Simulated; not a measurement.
# CaCd2P2: a line through a two-coordinate scan

One line of a two-coordinate grid on CaCd2P2 (P-3m1, No. 164; 5 atoms in the cell): volume per atom at fixed shape is varied, at shift of P4 along [0 0 1] = 0.000 Å.

Computed with an electronic-structure code (DFT PBE, scalar-relativistic, plane waves, PAW, unless a step's input says otherwise).

18 further runs of the same task are left out: 2 that didn't finish, 16 set aside as unsound or not needed.

### Step 1. Starting point

Symmetry: P-3m1, No. 164, trigonal system. The conventional cell has a = 4.312 Å, b = 4.312 Å, c = 7.062 Å, α = 90.00°, β = 90.00°, γ = 120.00°. Ca (site symmetry -3m) has 6 P at 3.01 Å as nearest neighbours. Around Cd (site symmetry 3m) lie 4 P at 2.63 to 2.82 Å. P (site symmetry 3m) has 4 Cd at 2.63 to 2.82 Å and 3 Ca at 3.01 Å as nearest neighbours.

Structure file:

```cif
data_structure
_symmetry_space_group_name_H-M 'P-3m1'
_symmetry_Int_Tables_number 164
_cell_length_a 4.3124
_cell_length_b 4.3124
_cell_length_c 7.0624
_cell_angle_alpha 90.000
_cell_angle_beta 90.000
_cell_angle_gamma 120.000
_cell_volume 113.74
loop_
_atom_site_label
_atom_site_type_symbol
_atom_site_symmetry_multiplicity
_atom_site_Wyckoff_symbol
_atom_site_fract_x
_atom_site_fract_y
_atom_site_fract_z
_atom_site_occupancy
Ca1 Ca 1 a 0.00000 0.00000 0.00000 1
Cd1 Cd 2 d 0.33333 0.66667 0.63896 1
P1 P 2 d 0.33333 0.66667 0.23936 1
```

It is the result of an earlier relaxation at this level (volume 22.75 Å³/atom; gap on the mesh: 0.82 eV).

### Step 2. Plan of the line

Atoms count from 1 in the order of the input.

The energy is mapped over a free internal coordinate and the cell.

First coordinate, shift of P4 along [0 0 1], its symmetry partners moved as symmetry demands (measured in the relaxed cell): 7 values from −0.316 Å. Second coordinate, volume per atom at fixed shape: 7 values from 20.93 to 24.57 Å³.

Nothing else is relaxed (all other coordinates fixed). Energies count from the relaxed crystal. Points are written as (first, second).

### Step 3. The run at (0.000 Å, 20.93 Å³)

input.yaml reads:

```yaml
crystal:
  lattice:
    - [4.1942243015, 0.0, 0.0]
    - [-2.0971121507, 3.6323047943, 0.0]
    - [0.0, 0.0, 6.8688581243]
  atoms:
    - { symbol: Ca, position: [0.0, 0.0, 0.0] }
    - { symbol: Cd, position: [0.3333333333, 0.6666666667, 0.6389582445] }
    - { symbol: Cd, position: [0.6666666667, 0.3333333333, 0.3610417555] }
    - { symbol: P, position: [0.3333333333, 0.6666666667, 0.2393591365] }
    - { symbol: P, position: [0.6666666667, 0.3333333333, 0.7606408635] }
basis:
  ecutwfc: 420
kpoints:
  mp_grid: { grid: [9, 9, 4] }
hamiltonian:
  xc: pbe
  pseudopotentials: { kind: paw }
scf:
  occupations: { method: gaussian, width: 0.05 }
output:
  forces: true
  stress: true
  eigenvalues: true
```

Command:

```
$ dft run input.yaml --threads 1 --pin off --max-ram 2048MiB --backend cpu --events-out ev --progress --plain --runs-dir out
```

Standard output, shortened:

```text
Warning: RAYON_NUM_THREADS=1 ignored (pool sized by the plan → 1); use --threads N
[...]
Pseudopotentials: kind: paw
Pseudopotential: Ca, paw, valence charge 10, recommended cutoff 420 eV (normal), Ca.paw
Pseudopotential: Cd, paw, valence charge 20, recommended cutoff 420 eV (normal), Cd.paw
Pseudopotential: P, paw, valence charge 5, recommended cutoff 420 eV (normal), P.paw
Functional definition: PBE
[...]
Crystal: 5 atoms, lattice volume = 104.645 Å³
Basis set: ecut = 420 eV, 1997 PW (Γ), exchange–correlation on 60×60×96 points (8 copies of the dense FFT grid, shifted against one another)
Bands: 36, of which v1, the nominal top of the filled ones, is band 30 counted from 1 (29 counted from 0)
Symmetry: 12 space group operations
Space group: P-3m1 (ITA 164), of the structure as read, at distance tolerance 4.7e-5 Å
k-points: 43 of 324
[...]
SCF iter   1: F=—  HF=-19839.933134 eV  |F-HF|=—  |Δ(HF+E_count)|=         —  Δρ=1.92e-3  dr2=7.76e-3  ethr=1.77e-3  ⟨swp⟩=9.1  Hψ=7336  notcnv=0
[...]
SCF iter   7: F=-19839.932173 eV  HF=-19839.932173 eV  |F-HF|=8.88e-9  |Δ(HF+E_count)|=   1.19e-7  Δρ=2.49e-6  dr2=9.63e-9  ethr=1.67e-10  ⟨swp⟩=8.1  Hψ=6323  notcnv=0
[...]
SCF converged after 7 iterations
Free energy (F): -19839.932173 eV
[...]
E sigma→0 (E₀):  -19839.932173 eV
Fermi energy:    11.209535 eV
[...]
--- Forces (eV/Å), atoms counted from 1 ---
  atom   1  Ca     0.00000000    -0.00000000     0.00000000
  atom   2  Cd     0.00000000    -0.00000000    -0.00228079
  atom   3  Cd    -0.00000000     0.00000000     0.00228079
  atom   4  P      0.00000000    -0.00000000    -0.28231291
  atom   5  P     -0.00000000     0.00000000     0.28231291
[...]
--- Stress (GPa, compression-positive) ---
        6.406988      -0.000000       0.000000
       -0.000000       6.406988       0.000000
        0.000000       0.000000       5.532306
  P = ⅓ Tr σ = 6.1154 GPa (61.154 kbar)
--- Band table (eV; the first three rows and the last of 43) ---
[...]
```

Wall time 17 s (1 thread of Arm Neoverse N1, shared host); peak memory 0.41 GiB.

That is 32 meV/atom from the zero.

### Step 4. Point (0.000 Å, 21.54 Å³)

input.yaml: that of step 3 with these lines changed.

```diff
@@ -2,5 +2,5 @@
   lattice:
-    - [4.1942243015, 0.0, 0.0]
-    - [-2.0971121507, 3.6323047943, 0.0]
-    - [0.0, 0.0, 6.8688581243]
+    - [4.2343210638, 0.0, 0.0]
+    - [-2.1171605319, 3.667029609, 0.0]
+    - [0.0, 0.0, 6.9345243719]
   atoms:
```

Command:

```
$ dft run input.yaml --threads 1 --pin off --max-ram 2048MiB --backend cpu --events-out ev --progress --plain --runs-dir out
```

Standard output, shortened:

```text
[...]
SCF converged after 7 iterations
Free energy (F): -19840.025169 eV
[...]
E sigma→0 (E₀):  -19840.025169 eV
Fermi energy:    10.722162 eV
[...]
--- Forces (eV/Å), atoms counted from 1 ---
  atom   1  Ca     0.00000000    -0.00000000     0.00000000
  atom   2  Cd     0.00000000     0.00000000    -0.00257536
  atom   3  Cd     0.00000000    -0.00000000     0.00257536
  atom   4  P      0.00000000     0.00000000    -0.17621529
  atom   5  P      0.00000000    -0.00000000     0.17621529
[...]
--- Stress (GPa, compression-positive) ---
        3.952994       0.000000       0.000000
        0.000000       3.952994       0.000000
        0.000000       0.000000       3.414937
  P = ⅓ Tr σ = 3.7736 GPa (37.736 kbar)
--- Band table (eV; the first three rows and the last of 43) ---
[...]
```

Wall time 18 s (1 thread of Arm Neoverse N1, shared host); peak memory 0.42 GiB.

That is 14 meV/atom from the zero.

### Step 5. Grid point (0.000 Å, 22.14 Å³)

input.yaml: that of step 4 with these lines changed.

```diff
@@ -2,5 +2,5 @@
   lattice:
-    - [4.2343210638, 0.0, 0.0]
-    - [-2.1171605319, 3.667029609, 0.0]
-    - [0.0, 0.0, 6.9345243719]
+    - [4.2737368258, 0.0, 0.0]
+    - [-2.1368684129, 3.7011646602, 0.0]
+    - [0.0, 0.0, 6.9990753491]
   atoms:
```

Command:

```
$ dft run input.yaml --threads 1 --pin off --max-ram 2048MiB --backend cpu --events-out ev --progress --plain --runs-dir out
```

Standard output, shortened:

```text
[...]
SCF converged after 7 iterations
Free energy (F): -19840.076993 eV
[...]
E sigma→0 (E₀):  -19840.076993 eV
Fermi energy:    10.260553 eV
[...]
--- Forces (eV/Å), atoms counted from 1 ---
  atom   1  Ca     0.00000000    -0.00000000     0.00000000
  atom   2  Cd     0.00000000     0.00000000    -0.00174491
  atom   3  Cd     0.00000000    -0.00000000     0.00174491
  atom   4  P      0.00000000     0.00000000    -0.08295525
  atom   5  P      0.00000000    -0.00000000     0.08295525
[...]
--- Stress (GPa, compression-positive) ---
        1.830465       0.000000       0.000000
        0.000000       1.830465       0.000000
       -0.000000       0.000000       1.584270
  P = ⅓ Tr σ = 1.7484 GPa (17.484 kbar)
--- Band table (eV; the first three rows and the last of 43) ---
[...]
```

Run time: 18 s. Hardware: 1 thread of Arm Neoverse N1, shared host; peak memory 0.43 GiB.

On the map this point reads 3.2 meV/atom.

### Step 6. The run at (0.000 Å, 23.36 Å³)

input.yaml: that of step 5 with these lines changed.

```diff
@@ -2,5 +2,5 @@
   lattice:
-    - [4.2737368258, 0.0, 0.0]
-    - [-2.1368684129, 3.7011646602, 0.0]
-    - [0.0, 0.0, 6.9990753491]
+    - [4.3503959251, 0.0, 0.0]
+    - [-2.1751979625, 3.7675533876, 0.0]
+    - [0.0, 0.0, 7.1246195353]
   atoms:
```

Command:

```
$ dft run input.yaml --threads 1 --pin off --max-ram 2048MiB --backend cpu --events-out ev --progress --plain --runs-dir out
```

Standard output, shortened:

```text
Warning: RAYON_NUM_THREADS=1 ignored (pool sized by the plan → 1); use --threads N
[...]
[... 5 set-up lines as earlier in the session ...]
[...]
Crystal: 5 atoms, lattice volume = 116.775 Å³
Basis set: ecut = 420 eV, 2297 PW (Γ), exchange–correlation on 60×60×96 points (8 copies of the dense FFT grid, shifted against one another)
Bands: 36, of which v1, the nominal top of the filled ones, is band 30 counted from 1 (29 counted from 0)
[... 1 set-up line as earlier in the session ...]
Space group: P-3m1 (ITA 164), of the structure as read, at distance tolerance 4.9e-5 Å
k-points: 43 of 324
[...]
SCF iter   1: F=—  HF=-19840.080761 eV  |F-HF|=—  |Δ(HF+E_count)|=         —  Δρ=2.21e-3  dr2=1.40e-2  ethr=1.77e-3  ⟨swp⟩=9.4  Hψ=7518  notcnv=0
[...]
SCF iter   7: F=-19840.078484 eV  HF=-19840.078484 eV  |F-HF|=1.53e-8  |Δ(HF+E_count)|=   1.71e-7  Δρ=2.80e-6  dr2=1.44e-8  ethr=1.67e-10  ⟨swp⟩=8.4  Hψ=6410  notcnv=0
[...]
SCF converged after 7 iterations
Free energy (F): -19840.078484 eV
[...]
E sigma→0 (E₀):  -19840.078484 eV
Fermi energy:    9.410476 eV
[...]
--- Forces (eV/Å), atoms counted from 1 ---
  atom   1  Ca     0.00000000     0.00000000     0.00000000
  atom   2  Cd    -0.00000000    -0.00000000     0.00236735
  atom   3  Cd     0.00000000     0.00000000    -0.00236735
  atom   4  P     -0.00000000    -0.00000000     0.07072709
  atom   5  P      0.00000000     0.00000000    -0.07072709
[...]
--- Stress (GPa, compression-positive) ---
       -1.586854      -0.000000      -0.000000
       -0.000000      -1.586854       0.000000
       -0.000000       0.000000      -1.360961
  P = ⅓ Tr σ = -1.5116 GPa (-15.116 kbar)
--- Band table (eV; the first three rows and the last of 43) ---
[...]
```

It took 20 s on 1 thread of Arm Neoverse N1, shared host; peak memory 0.43 GiB.

That is 2.9 meV/atom from the zero.

### Step 7. Variant: basis.precision f64, occupations.method tetrahedron_uncorrected, n_extra_bands 8, eigensolver.kind davidson, width left out

input.yaml: that of step 6 with these lines changed.

```diff
@@ -13,2 +13,3 @@
   ecutwfc: 420
+  precision: f64
 kpoints:
@@ -19,6 +20,8 @@
 scf:
-  occupations: { method: gaussian, width: 0.05 }
+  occupations: { method: tetrahedron_uncorrected }
+  n_extra_bands: 8
+  eigensolver: { kind: davidson }
 output:
   forces: true
+  eigenvalues: true
   stress: true
-  eigenvalues: true
```

Command:

```
$ dft run input.yaml --threads 1 --pin off --max-ram 2048MiB --backend cpu --events-out ev --progress --plain --runs-dir out
```

Standard output, shortened:

```text
Warning: RAYON_NUM_THREADS=1 ignored (pool sized by the plan → 1); use --threads N
scf.n_extra_bands = 8 over 30 filled bands (N_el = 60.0): the run solves 38 bands
[...]
[... 5 set-up lines as earlier in the session ...]
[...]
davidson cushion auto → on  (no smearing: the cushion is to keep the highest requested band from converging to the state above it; pin scf.eigensolver.cushion to override)
Crystal: 5 atoms, lattice volume = 116.775 Å³
Basis set: ecut = 420 eV, 2297 PW (Γ), exchange–correlation on 60×60×96 points (8 copies of the dense FFT grid, shifted against one another)
[...]
k-points: 43 of 324
[...]
SCF iter   1: F=—  HF=-19840.080413 eV  |F-HF|=—  |Δ(HF+E_count)|=         —  Δρ=2.16e-3  dr2=1.25e-2  ethr=1.77e-3  ⟨swp⟩=9.6  Hψ=8030  notcnv=0
[...]
SCF iter   7: F=-19840.078484 eV  HF=-19840.078484 eV  |F-HF|=1.60e-8  |Δ(HF+E_count)|=   3.49e-8  Δρ=4.11e-6  dr2=2.20e-8  ethr=4.19e-10  ⟨swp⟩=3.0  Hψ=4279  notcnv=0
[...]
SCF converged after 7 iterations
Free energy (F): -19840.078484 eV
[...]
E sigma→0 (E₀):  -19840.078484 eV
Fermi energy:    9.042921 eV
[...]
--- Forces (eV/Å), atoms counted from 1 ---
  atom   1  Ca     0.00000000    -0.00000000     0.00000000
  atom   2  Cd    -0.00000000    -0.00000000     0.00237864
  atom   3  Cd     0.00000000     0.00000000    -0.00237864
  atom   4  P     -0.00000000    -0.00000000     0.07073143
  atom   5  P     -0.00000000     0.00000000    -0.07073143
[...]
--- Stress (GPa, compression-positive) ---
       -1.586931      -0.000000      -0.000000
       -0.000000      -1.586931       0.000000
       -0.000000       0.000000      -1.360971
  P = ⅓ Tr σ = -1.5116 GPa (-15.116 kbar)
--- Band table (eV; the first three rows and the last of 43) ---
[...]
```

Run time: 25 s. Hardware: 1 thread of Arm Neoverse N1, shared host; peak memory 0.42 GiB.

| run | ending | energy change | pressure (GPa) | gap (eV) | force (eV/Å) | cycles | time |
| --- | --- | --- | --- | --- | --- | --- | --- |
| step 6 | converged | 0 | -1.5 | 0.73 | 0.07 | 7 | 20 s |
| variant | converged | 0.0 meV/atom (σ→0) | -1.5 | 0.73 | 0.07 | 7 | 25 s |

The changed input (arithmetic precision, smearing, band count and solver) leaves the energy the same to the digits printed.

### Step 8. Grid point (0.000 Å, 23.96 Å³)

input.yaml: that of step 6 with these lines changed.

```diff
@@ -2,5 +2,5 @@
   lattice:
-    - [4.3503959251, 0.0, 0.0]
-    - [-2.1751979625, 3.7675533876, 0.0]
-    - [0.0, 0.0, 7.1246195353]
+    - [4.3877631943, 0.0, 0.0]
+    - [-2.1938815972, 3.7999143921, 0.0]
+    - [0.0, 0.0, 7.1858157072]
   atoms:
```

Command:

```
$ dft run input.yaml --threads 1 --pin off --max-ram 2048MiB --backend cpu --events-out ev --progress --plain --runs-dir out
```

Standard output, shortened:

```text
[...]
SCF converged after 7 iterations
Free energy (F): -19840.037162 eV
[...]
E sigma→0 (E₀):  -19840.037162 eV
Fermi energy:    9.017977 eV
[...]
--- Forces (eV/Å), atoms counted from 1 ---
  atom   1  Ca     0.00000000     0.00000000     0.00000000
  atom   2  Cd    -0.00000000    -0.00000000     0.00531148
  atom   3  Cd     0.00000000     0.00000000    -0.00531148
  atom   4  P     -0.00000000    -0.00000000     0.13386924
  atom   5  P      0.00000000     0.00000000    -0.13386924
[...]
--- Stress (GPa, compression-positive) ---
       -2.957595       0.000000      -0.000000
       -0.000000      -2.957595       0.000000
       -0.000000       0.000000      -2.541418
  P = ⅓ Tr σ = -2.8189 GPa (-28.189 kbar)
--- Band table (eV; the first three rows and the last of 43) ---
[...]
```

Wall time 21 s (1 thread of Arm Neoverse N1, shared host); peak memory 0.43 GiB.

On the map this point reads 11 meV/atom.

### Step 9. Grid point (0.000 Å, 24.57 Å³)

input.yaml: that of step 8 with these lines changed.

```diff
@@ -2,5 +2,5 @@
   lattice:
-    - [4.3877631943, 0.0, 0.0]
-    - [-2.1938815972, 3.7999143921, 0.0]
-    - [0.0, 0.0, 7.1858157072]
+    - [4.4244445918, 0.0, 0.0]
+    - [-2.2122222959, 3.8316814142, 0.0]
+    - [0.0, 0.0, 7.2458886306]
   atoms:
```

Command:

```
$ dft run input.yaml --threads 1 --pin off --max-ram 2048MiB --backend cpu --events-out ev --progress --plain --runs-dir out
```

Standard output, shortened:

```text
Warning: RAYON_NUM_THREADS=1 ignored (pool sized by the plan → 1); use --threads N
[...]
[... 5 set-up lines as earlier in the session ...]
[...]
Crystal: 5 atoms, lattice volume = 122.840 Å³
Basis set: ecut = 420 eV, 2407 PW (Γ), exchange–correlation on 60×60×100 points (8 copies of the dense FFT grid, shifted against one another)
Bands: 36, of which v1, the nominal top of the filled ones, is band 30 counted from 1 (29 counted from 0)
[... 1 set-up line as earlier in the session ...]
Space group: P-3m1 (ITA 164), of the structure as read, at distance tolerance 5.0e-5 Å
k-points: 43 of 324
[...]
SCF iter   1: F=—  HF=-19839.975367 eV  |F-HF|=—  |Δ(HF+E_count)|=         —  Δρ=2.17e-3  dr2=1.45e-2  ethr=1.77e-3  ⟨swp⟩=9.2  Hψ=7504  notcnv=0
[...]
SCF iter   7: F=-19839.972940 eV  HF=-19839.972940 eV  |F-HF|=2.04e-8  |Δ(HF+E_count)|=   1.51e-7  Δρ=3.35e-6  dr2=2.34e-8  ethr=1.67e-10  ⟨swp⟩=8.8  Hψ=6550  notcnv=0
[...]
SCF converged after 7 iterations
Free energy (F): -19839.972940 eV
[...]
E sigma→0 (E₀):  -19839.972940 eV
Fermi energy:    8.646026 eV
[...]
--- Forces (eV/Å), atoms counted from 1 ---
  atom   1  Ca    -0.00000000     0.00000000     0.00000000
  atom   2  Cd    -0.00000000    -0.00000000     0.00866622
  atom   3  Cd     0.00000000     0.00000000    -0.00866622
  atom   4  P      0.00000000    -0.00000000     0.18920163
  atom   5  P      0.00000000     0.00000000    -0.18920163
[...]
--- Stress (GPa, compression-positive) ---
       -4.140065       0.000000      -0.000000
        0.000000      -4.140065       0.000000
       -0.000000       0.000000      -3.559344
  P = ⅓ Tr σ = -3.9465 GPa (-39.465 kbar)
--- Band table (eV; the first three rows and the last of 43) ---
[...]
```

It took 21 s on 1 thread of Arm Neoverse N1, shared host; peak memory 0.44 GiB.

On the map this point reads 24 meV/atom.

### Step 10. The line in numbers

| volume per atom at fixed shape (Å³) | step | energy (meV/atom) | slope (meV/atom per Å³) | pressure (GPa) | band gap on the k-mesh (eV) | largest force on an atom (eV/Å) |
| --- | --- | --- | --- | --- | --- | --- |
| 20.93 | 3 | 32 | −38 | 6.1 | 1.09 | 0.28 |
| 21.54 | 4 | 14 | −24 | 3.8 | 1.00 | 0.18 |
| 22.14 | 5 | 3.2 | −11 | 1.7 | 0.91 | 0.08 |
| 22.75 | – | 0 | 0 | 0.0 | 0.82 | 0.00 |
| 23.36 | 6 | 2.9 | 9 | −1.5 | 0.73 | 0.07 |
| 23.96 | 8 | 11 | 18 | −2.8 | 0.65 | 0.13 |
| 24.57 | 9 | 24 | 25 | −3.9 | 0.57 | 0.19 |

Energies count from the relaxed crystal. Rows without a step come from runs not printed here or follow by symmetry. Slopes come from the forces (and the stress, where the cell changes), not from differences of energies.

| run | outcome |
| --- | --- |
| step 7, run with basis.precision f64, occupations.method tetrahedron_uncorrected, n_extra_bands 8, eigensolver.kind davidson, width left out (against step 6) | 0.0 meV/atom |

What this shows: Along the line the energy is lowest at 22.75 Å³, 0 meV/atom from the zero. A fit to energies and slopes at the lowest point and its two neighbours puts the minimum at 22.748 Å³, with a curvature of about 17 meV/atom per (Å³)². V·d²E/dV² there is about 61 GPa, a bulk modulus under this line's constraint. The highest point computed, at 20.93 Å³, lies 32 meV/atom above the lowest. This is one cut through a surface in two coordinates; it holds the lowest point sampled, which need not be a minimum.

The gaps are Kohn-Sham values of a semilocal functional, not quasiparticle or optical gaps. Such gaps usually fall short of the measured ones.
